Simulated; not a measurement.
# Zr: a single-point run

The task is a single-point run on Zr.

Method: DFT, r2SCAN, all-electron LAPW, scalar-relativistic.

## (1) The system as given

The structure is cubic, space group Im-3m (No. 229). The conventional cell has a = 3.582 Å, b = 3.582 Å, c = 3.582 Å, α = 90.00°, β = 90.00°, γ = 90.00°. Zr (site symmetry m-3m) is surrounded by 8 Zr at 3.10 Å.

As a file:

```xyz
1
Lattice="-1.7908 1.7908 1.7908 1.7908 -1.7908 1.7908 1.7908 1.7908 -1.7908" Properties=species:S:1:pos:R:3 pbc="T T T"
Zr    0.0000    0.0000    0.0000
```

## (2) The run

Input file input.yaml:

```yaml
crystal:
  lattice:
    - [-1.7908472709, 1.7908472709, 1.7908472709]
    - [1.7908472709, -1.7908472709, 1.7908472709]
    - [1.7908472709, 1.7908472709, -1.7908472709]
  atoms:
    - { symbol: Zr, position: [0.0, 0.0, 0.0] }
kpoints:
  mp_grid: { grid: [13, 13, 13] }
scf:
  occupations: { method: fermi_dirac, width: 0.05 }
  mixing: { algorithm: anderson, beta: 0.005, ndim: 1 }
  max_iter: 50
hamiltonian:
  xc: r2scan
  pseudopotentials:
    kind: all_electron
    lapw: { basis_error: 0.00025 }
    dirac_shells: { Zr: ["3p", "3d"] }
output:
  forces: true
  stress: true
  eigenvalues: true
```

On the command line:

```
$ dft run input.yaml --threads 1 --pin off --max-ram 2048MiB --backend cpu --events-out ev --progress --plain --runs-dir out
```

**Question.** How will this run end, and is anything wrong with its input?

This run ends as converged. That alone doesn't make the input a sound one.

In the input, scf.mixing.algorithm is anderson; scf.mixing.beta is 0.005; scf.mixing.ndim is 1. What could go wrong: mixing too weak. The residual crept for many cycles and then fell at once, which so weak a step can't do by itself: the program changed its mixing. Several mixing settings were changed at once, so this run can't tell how much each is to blame.

The test: delete scf.mixing.algorithm, scf.mixing.beta and scf.mixing.ndim (the default then holds).

Cost: of two timed runs behind this, the shorter took 9.3 s of wall time and the longer 46 s, on one thread of Arm Neoverse V1. The hosts were shared, so the times are rough. The program was a development build.
